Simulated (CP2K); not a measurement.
The system is Ti3AlN.

```
Ti Al N
1.0
     4.11701    0.00000    0.00000
     0.00000    4.11701    0.00000
     0.00000    0.00000    4.11701
Ti Al N
3 1 1
Cartesian
  0.0000 2.0585 2.0585
  2.0585 2.0585 0.0000
  2.0585 0.0000 2.0585
  0.0000 0.0000 0.0000
  2.0585 2.0585 2.0585
```

The cell comes from a database or a generator and needn't be the stable form of this composition.

Base run:

| Quantity | Value |
| --- | --- |
| Program | CP2K 2026.2 |
| Functional | PBEsol |
| Potentials or basis | GTH_POTENTIALS Ti GTH-PBE-q12, Al GTH-PBE-q3, N GTH-PBE-q5; DZVP-MOLOPT-SR-GTH basis |
| Density cutoff | 6123 eV |
| k mesh | 5 × 5 × 5 |
| Occupations | fermi-dirac, width 0.05 eV |
| Spin | no spin polarisation |
| Hubbard terms | Ti d U = 4.0 eV |

Its results: band gap on the k mesh none (metal or under the smearing width).

Task: The run is repeated on the same cell with these changes: hubbard terms from Ti d U = 4.0 eV to none. What comes out?

Result: Band gap on the k mesh 0.10 eV, indirect (least direct gap 0.12 eV).

Caveats: the basis of atomic orbitals isn't converged, which shifts pressures, moduli and gaps; this program's U acts on Mulliken populations of all basis functions of the shell, so it isn't the U of plane-wave codes (some runs); energies scatter by some meV and the pressure isn't listed (some runs); U without spin polarisation on a metal has little footing (some runs); an odd mesh through Γ misses points on the zone boundary, where band edges often lie (some runs).

Of two timed runs behind this (inputs of 5 atoms), the shorter needed 41 s of wall time and the longer 49 s, on one thread of Arm Neoverse V2. Launch command: `OMP_NUM_THREADS=1 cp2k.psmp -i ti3aln_pdos.inp -o ti3aln_pdos.out`. The hosts were shared with other jobs.
